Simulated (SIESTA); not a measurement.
Fe:

```
Fe
1.0
    -1.44300    1.44300    1.44300
     1.44300   -1.44300    1.44300
     1.44300    1.44300   -1.44300
Fe
1
Direct
  0.00000 0.00000 0.00000
```

Base run:

- Program: SIESTA 5.4.2
- Functional: PBEsol
- Potentials or basis: PseudoDojo 0.4 standard (PBEsol files)
- Basis: DZP (energy shift 0.003 Ry; two zetas on semicore shells)
- Grid cutoff: 800 Ry
- Energy shift: 0.003 Ry
- k mesh: 13 × 13 × 13
- Occupations: fermi-dirac, width 0.05 eV
- Spin: collinear spin, zero start
- Starting moments: [0.0] μB

Its results: band gap on the k mesh none (metal or under the smearing width); pressure -36.6 GPa; net moment 0.00 μB per cell.

**Question.** The run is repeated on the same cell with these changes: spin from collinear spin, zero start to collinear spin, fm_larger start; moments at the start from [0.0] to [4.5]. What comes out?

**Answer.** Band gap on the k mesh none (metal or under the smearing width); pressure -17.2 GPa; net moment 2.36 μB per cell; site moments Fe +2.36 μB.

Caveats: short orbitals over semicore shells can move pressures by several GPa; the basis of atomic orbitals isn't converged, which shifts pressures, moduli and gaps; the pressure on the cell as given is tens of GPa (some runs).

Cost: one of the runs behind this, the PBEsol single point, needed 2 min of wall time on one thread of Intel Xeon at 2.5 GHz (Skylake/Cascade Lake). Command: `siesta < Fe.fdf > Fe.out 2>&1`. The host was shared with other jobs, which can slow a run.
